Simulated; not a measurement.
The system is BW.

```
W B
1.0
     1.58091   -4.24112    0.00000
     1.58091    4.24112    0.00000
     0.00000    0.00000    3.09513
W B
2 2
Direct
  0.14461 0.85539 0.25000
  0.85539 0.14461 0.75000
  0.43898 0.56102 0.25000
  0.56102 0.43898 0.75000
```

The cell comes from a database or a generator and needn't be the stable form of this composition.

Base run:

```yaml
Program: an electronic-structure code
Functional: PBEsol
Potentials_or_basis: all-electron LAPW, scalar-relativistic
Cutoff: 274 eV
Density_cutoff: 1097 eV
Basis_error_allowed: 0.001 eV/atom
k_mesh: 9 × 9 × 9
Occupations: fermi-dirac, width 0.05 eV
Spin: no spin polarisation
```

Its results: pressure -3.9 GPa; largest force 0.037 eV/Å.

The run is repeated on the same cell with these changes: functional from PBEsol to LDA; basis error allowed from 0.001 eV/atom to 0.002 eV/atom. What comes out?

Pressure -10.0 GPa; largest force 0.029 eV/Å.

Not every run made on this cell is shown here.

Wall-clock times with 4 atoms in the input: PBEsol single point, 45 s on 2 threads of Arm Neoverse V2; LDA band structure, 51 s on 2 threads of Arm Neoverse V1. Each time covers all that its run computed. The hosts were shared, and the program was a development build.
